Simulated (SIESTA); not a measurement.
Crystal: NiO2.

```xyz
3
Lattice="2.7988 0.0000 0.0000 -1.3994 2.4238 0.0000 0.0000 0.0000 4.6183" Properties=species:S:1:pos:R:3 pbc="T T T"
Ni    0.0000    0.0000    2.3091
O     0.0000    1.6159    1.3576
O     1.3994    0.8079    3.2607
```

The cell comes from a database or a generator and needn't be the stable form of this composition.

```yaml
Program: SIESTA 5.4.2
Task: single point
Functional: PBE
Potentials_or_basis: PseudoDojo 0.4 standard (PBE files)
Basis: DZP (energy shift 0.003 Ry; two zetas on semicore shells)
Grid_cutoff: 800 Ry
Energy_shift: 0.003 Ry
k_mesh: 11 × 11 × 6
Occupations: fermi-dirac, width 0.05 eV
Spin: collinear spin, ferromagnetic start
Starting_moments: "[1.0, 0.0, 0.0] μB"
```

On this cell: pressure 5.2 GPa; largest force 0.353 eV/Å; net moment 0.00 μB per cell; band gap on the k mesh 0.88 eV, indirect (least direct gap 1.15 eV).

The same run follows on a disturbed copy (atoms moved at random, drawn with an rms of 0.05 Å):

```xyz
3
Lattice="2.7988 0.0000 0.0000 -1.3994 2.4238 0.0000 0.0000 0.0000 4.6183" Properties=species:S:1:pos:R:3 pbc="T T T"
Ni    0.0220    0.0614    2.2762
O    -0.0335    1.6436    1.3483
O     1.4425    0.8056    3.2880
```

Q: What does the disturbed cell give?

A: The energy moves by +24.7 meV/atom; pressure 3.5 GPa; largest force 1.744 eV/Å; net moment 0.00 μB per cell; band gap on the k mesh 0.78 eV, indirect (least direct gap 1.05 eV).

Forces on the atoms (eV/Å):
```
Ni  -0.440 -1.075  1.301
O    0.747  0.405 -0.751
O   -0.307  0.669 -0.551
```

Stress tensor (GPa, compression positive):
```
 5.03 -2.07 -5.09
-2.07  4.50  1.53
-5.09  1.53  1.02
```

Caveats: short orbitals over semicore shells can move pressures by several GPa; an odd mesh through Γ misses points on the zone boundary, where band edges often lie; the basis of atomic orbitals isn't converged, which shifts pressures, moduli and gaps.

Time and hardware: of two timed runs behind this (PBE single point; inputs of 3 atoms), the shorter took 5.7 min of wall time and the longer 5.9 min, on one thread of Intel Xeon at 2.5 GHz (Skylake/Cascade Lake). Launch command: `siesta NiO2.fdf > NiO2.out 2>&1`. The hosts were shared with other jobs, which can slow a run.
